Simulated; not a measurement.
Density of states of Fe9Co7 (Pm-3m, a = 5.695 Å, b = 5.695 Å, c = 5.695 Å, α = 90.00°, β = 90.00°, γ = 90.00°), in states per eV and primitive cell, averaged over bins of 0.4 eV. The calculation used DFT PBE, scalar-relativistic, plane waves, PAW.

Cutoff 420 eV; k points 6×6×6 on the computed 16-atom cell (Γ-centred); Gaussian smearing, width 0.10 eV; collinear spin from starting moments 3.08 3.08 3.08 3.08 3.08 3.08 3.08 3.08 2.71 2.01 2.02 2.01 2.01 2.02 2.02 2.02 μB.

The cell is relaxed at this level. The states (both spins) are summed by tetrahedra on a 9×9×9 mesh at the self-consistent density. Energies are bin centres; the table starts no lower than −8 eV and ends at 6 eV, or lower where the solved bands end.

It is a metal at this level.

| E − E_F (eV) | total | Fe 3d down | Co 3d down | Fe 3d up | Co 3d up | Fe 4s up | Co 4s up | Fe 4s down |
| --- | --- | --- | --- | --- | --- | --- | --- | --- |
| -7.85 | 1.38 | 0.00 | 0.00 | 0.01 | 0.01 | 0.37 | 0.29 | 0.35 |
| -7.45 | 1.45 | 0.01 | 0.01 | 0.02 | 0.01 | 0.41 | 0.32 | 0.34 |
| -7.05 | 1.93 | 0.02 | 0.01 | 0.04 | 0.03 | 0.52 | 0.41 | 0.45 |
| -6.65 | 2.31 | 0.03 | 0.02 | 0.08 | 0.05 | 0.59 | 0.47 | 0.54 |
| -6.25 | 2.73 | 0.04 | 0.03 | 0.19 | 0.12 | 0.72 | 0.58 | 0.52 |
| -5.85 | 3.80 | 0.09 | 0.07 | 0.47 | 0.30 | 0.83 | 0.69 | 0.68 |
| -5.45 | 7.70 | 0.14 | 0.11 | 2.46 | 1.51 | 1.04 | 1.02 | 0.70 |
| -5.05 | 14.19 | 0.23 | 0.20 | 5.83 | 4.17 | 1.24 | 0.89 | 0.74 |
| -4.65 | 15.60 | 0.44 | 0.39 | 6.80 | 4.86 | 0.78 | 0.44 | 0.82 |
| -4.25 | 14.69 | 1.04 | 0.90 | 6.06 | 4.29 | 0.19 | 0.06 | 1.07 |
| -3.85 | 27.71 | 1.89 | 1.91 | 12.15 | 9.04 | 0.13 | 0.08 | 1.21 |
| -3.45 | 28.24 | 2.55 | 2.70 | 11.00 | 8.89 | 0.47 | 0.34 | 0.89 |
| -3.05 | 26.22 | 4.04 | 4.36 | 8.78 | 6.34 | 0.46 | 0.36 | 0.56 |
| -2.65 | 15.10 | 2.57 | 3.74 | 4.55 | 3.03 | 0.22 | 0.15 | 0.07 |
| -2.25 | 38.47 | 7.11 | 10.18 | 9.50 | 10.15 | 0.13 | 0.09 | 0.08 |
| -1.85 | 56.29 | 8.74 | 9.88 | 17.83 | 17.54 | 0.16 | 0.18 | 0.28 |
| -1.45 | 37.82 | 7.49 | 10.33 | 10.83 | 6.07 | 0.29 | 0.24 | 0.63 |
| -1.05 | 22.60 | 4.11 | 4.02 | 6.99 | 5.34 | 0.33 | 0.31 | 0.23 |
| -0.65 | 11.70 | 2.21 | 2.52 | 3.53 | 2.07 | 0.30 | 0.28 | 0.08 |
| -0.25 | 4.71 | 1.35 | 0.61 | 1.00 | 0.56 | 0.44 | 0.31 | 0.02 |
| 0.15 | 14.49 | 8.29 | 3.42 | 0.73 | 0.46 | 0.56 | 0.37 | 0.08 |
| 0.55 | 27.22 | 12.79 | 11.70 | 0.58 | 0.39 | 0.54 | 0.38 | 0.08 |
| 0.95 | 25.57 | 12.58 | 9.95 | 0.47 | 0.34 | 0.55 | 0.40 | 0.08 |
| 1.35 | 20.88 | 14.02 | 4.37 | 0.34 | 0.24 | 0.48 | 0.34 | 0.13 |
| 1.75 | 14.24 | 9.60 | 1.90 | 0.31 | 0.21 | 0.46 | 0.33 | 0.20 |
| 2.15 | 5.52 | 2.19 | 0.55 | 0.24 | 0.17 | 0.41 | 0.31 | 0.37 |
| 2.55 | 5.59 | 1.88 | 0.51 | 0.19 | 0.14 | 0.40 | 0.30 | 0.58 |
| 2.95 | 4.68 | 1.21 | 0.41 | 0.15 | 0.10 | 0.31 | 0.24 | 0.50 |
| 3.35 | 4.18 | 0.89 | 0.33 | 0.12 | 0.09 | 0.29 | 0.22 | 0.43 |
| 3.75 | 4.02 | 0.67 | 0.27 | 0.10 | 0.08 | 0.28 | 0.21 | 0.38 |
| 4.15 | 3.39 | 0.51 | 0.21 | 0.07 | 0.05 | 0.16 | 0.12 | 0.35 |
| 4.55 | 2.73 | 0.37 | 0.16 | 0.04 | 0.03 | 0.10 | 0.08 | 0.31 |
| 4.95 | 2.94 | 0.31 | 0.14 | 0.04 | 0.03 | 0.14 | 0.11 | 0.26 |
| 5.35 | 2.10 | 0.19 | 0.09 | 0.02 | 0.02 | 0.10 | 0.08 | 0.14 |
| 5.75 | 1.80 | 0.14 | 0.06 | 0.02 | 0.01 | 0.09 | 0.08 | 0.14 |

The columns after the total are the main Löwdin projections on the occupied valence shells of the potentials; 6 others are left out. The rest of the total lies in those, in shells that are empty in the free atom, which aren't projected, and between the atoms.

Only parallel moments were tried here.

Only this magnetic start was tried.

Whether Fe9Co7 exists in this form wasn't checked.

Cost: 1 run of about 11 core-minutes, on Intel Xeon Processor @ 2.50GHz (Skylake/Cascade Lake) (shared hosts).